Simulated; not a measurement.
Wanted: the native input for a run.

| Item | Value |
| --- | --- |
| Task | single point |
| Functional | PBE |
| Potentials or basis | built-in PAW |
| Cutoff | 420 eV (not typed: the program's choice for these potentials) |
| k mesh | 12 × 12 × 11 |
| Occupations | fermi-dirac, width 0.05 eV |
| Spin | no spin polarisation |

The system is Si.

```
CELL_PARAMETERS angstrom
2.60449 0.00517 -0.01146
-1.29777 2.25828 -0.00872
-0.01078 -0.01570 2.49115
ATOMIC_POSITIONS crystal
Si 0.98790 0.98721 0.98432
```

The cell isn't the ideal one: cell strained at random at fixed volume.

These files were run (other wordings do the same):

input.yaml

```yaml
crystal:
  lattice:
    - [2.604491, 0.005171, -0.011458]
    - [-1.297768, 2.258276, -0.008721]
    - [-0.010784, -0.015704, 2.491146]
  atoms:
    - { symbol: Si, position: [-0.012097, -0.012787, -0.015678] }
hamiltonian:
  xc: pbe
  pseudopotentials: { kind: paw }
kpoints:
  mp_grid: { grid: [12, 12, 11] }
scf:
  occupations: { method: fermi_dirac, width: 0.05 }
output:
  forces: true
  stress: true
  eigenvalues: true
```

Potentials or basis: built-in PAW.

The run is started by

```console
$ dft run input.yaml --threads 2 --pin off --max-ram 5120MiB --backend cpu --events-out ev --progress --plain --runs-dir out
```

It gave:

```yaml
Pressure: 2.9 GPa
Band_gap_on_the_k_mesh: none (metal or under the smearing width)
```

It took 6.2 s on 2 threads of Intel(R) Xeon(R) Processor @ 2.50GHz (Skylake/Cascade Lake) (shared host), peak memory 0.39 GiB.
